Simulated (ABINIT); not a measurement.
A run of ABINIT 10.8.3 (patched build) is set up as follows.

File run.abi:

```
# Datasets: one volume each
ndtset 7
getwfk -1
scalecart1 3*0.9795861087
scalecart2 3*0.9864848297
scalecart3 3*0.9932883884
scalecart4 3*1.0000000000
scalecart5 3*1.0066227096
scalecart6 3*1.0131594038
scalecart7 3*1.0196128224

# Pseudopotentials
pp_dirpath "./"
pseudos "Pb.GGA_PBE-JTH_sp.xml, Te.GGA_PBE-JTH.xml"

# Structure
acell 3*1.0
rprim
     0.0000000000     6.1057051087     6.1057051087
     6.1057051087     0.0000000000     6.1057051087
     6.1057051087     6.1057051087     0.0000000000
ntypat 2
znucl 82 52
natom 2
typat 1 2
xred
     0.0000000000     0.0000000000     0.0000000000
     0.5000000000     0.5000000000     0.5000000000

# Plane-wave basis
ecut 15.0
pawecutdg 30.0

# k points
kptopt 1
ngkpt 7 7 7
nshiftk 1
shiftk 0.0 0.0 0.0

# Exchange and correlation
ixc -106131

# Bands and occupations
nband 9
occopt 3
tsmear 0.00183747

# SCF cycle
nstep 100
tolvrs 1.0e-9

# Output
iomode 3
prtwf 1
prtden 0
prteig 0
prtebands 0
enunit 2
```

Potentials or basis: JTH PAW PBE v2.0 sp.

Command:

```sh
$ abinit run.abi > log 2>&1
```

Q: Predict the equilibrium volume.

A: 38.26 Å³/atom (rough: see the caveat).

Q: Estimate the bulk modulus.

A: 32 GPa (rough).

Energy against volume, from the lowest point:
```
volume (Å³/atom)  energy (meV/atom)
          31.706             142.97
          32.380             106.30
          33.055              75.49
          33.730              49.95
          34.404              29.15
          35.079              12.64
          35.753               0.00
```

Caveat: pressures at fixed basis lie under the slope of the energies; this odd mesh misses L, where the gap lies, so gap, dielectric constants and Born charges aren't listed; the minimum lies near or beyond the end of the volumes run; the PAW data sets were made with another functional, which shifts forces and pressure a little; this set keeps more shells in the core, which shifts pressures and gaps. Spin-orbit coupling is left out, which matters for the levels of Pb, Te.

Cost: the BLYP equation of state behind this (2 atoms in its input) took 51 s on one thread of Arm Neoverse V2. The host was shared, so the time is rough.
